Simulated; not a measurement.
All numbers below come from DFT PBE, scalar-relativistic, plane waves, PAW. Settings: cutoff 420 eV, Γ-centred meshes spaced at most about 0.3 Å⁻¹, and about 0.25 Å⁻¹ or finer for metals (2π included), Gaussian smearing. No spin polarisation.

Temperature and zero-point effects are left out.

Compare these two cells of CdP₄, each relaxed at this level.

A.

Space group P-1 (No. 2). a = 4.685 Å, b = 4.700 Å, c = 4.914 Å, α = 92.02°, β = 91.24°, γ = 93.41°
```json
{"atom": "Cd", "site": "1a", "symmetry": "-1", "x": "0.0000", "y": "0.0000", "z": "0.0000"}
{"atom": "P", "site": "2i", "symmetry": "1", "x": "0.1681", "y": "0.5802", "z": "0.6428"}
{"atom": "P", "site": "2i", "symmetry": "1", "x": "0.4209", "y": "0.8319", "z": "0.3555"}
```

B.

Space group Cm (No. 8). a = 10.630 Å, b = 3.472 Å, c = 6.848 Å, α = 90.00°, β = 123.19°, γ = 90.00°
```
atom  site  symmetry       x       y       z
  Cd    2a         m  0.9245  0.0000  0.0424
   P    2a         m  0.9197  0.5000  0.5640
   P    2a         m  0.2578  0.0000  0.6781
   P    2a         m  0.1186  0.5000  0.4036
   P    2a         m  0.7918  0.0000  0.3120
```

Question: Which is lower in energy, and by how much?

Answer: A is lower, by 28 meV/atom. A has space group P-1 (No. 2), 21.6 Å³/atom and no gap on its mesh; B has space group Cm (No. 8), 21.2 Å³/atom and no gap. Counting P atoms around Cd (those within 1.25 times the shortest such distance or 1.15 times the sum of covalent radii; a plus sign parts nearer from farther groups), A has Cd 4+4 and B has Cd 5. A and B both hold P–P chains. Even the lower one lies +0.07 eV/atom against the reference forms of the elements (uncorrected), so neither is stable at this level. In A, Cd has 4 P at 2.76–2.77 Å and 4 P at 3.33–3.36 Å; P on its first site has 2 P at 2.17–2.20 Å and 1 Cd at 2.76 Å; P on its second site has 2 P at 2.17–2.20 Å and 1 Cd at 2.77 Å. In B, Cd is surrounded by 5 P at 2.75–2.87 Å; P on its first site has 3 P at 2.25–2.30 Å; around P on its second site lie 1 P at 2.25 Å, 2 P at 2.39 Å and 2 Cd at 2.75 Å; 2 more sites not described. Origin: A and B, each invented, then shaken at random and relaxed again. The lowest form computed isn't among them: it has space group P2_1/c (No. 14), 21.1 Å³/atom, is reached from a Materials Project cell and lies 171 meV/atom below the best shown.

For metals, differences of a few meV/atom aren't resolved. Cells relaxed within their symmetry can be saddle points. Some structure types and database cells were kept out of the candidates from the start, so a known form may be missing.
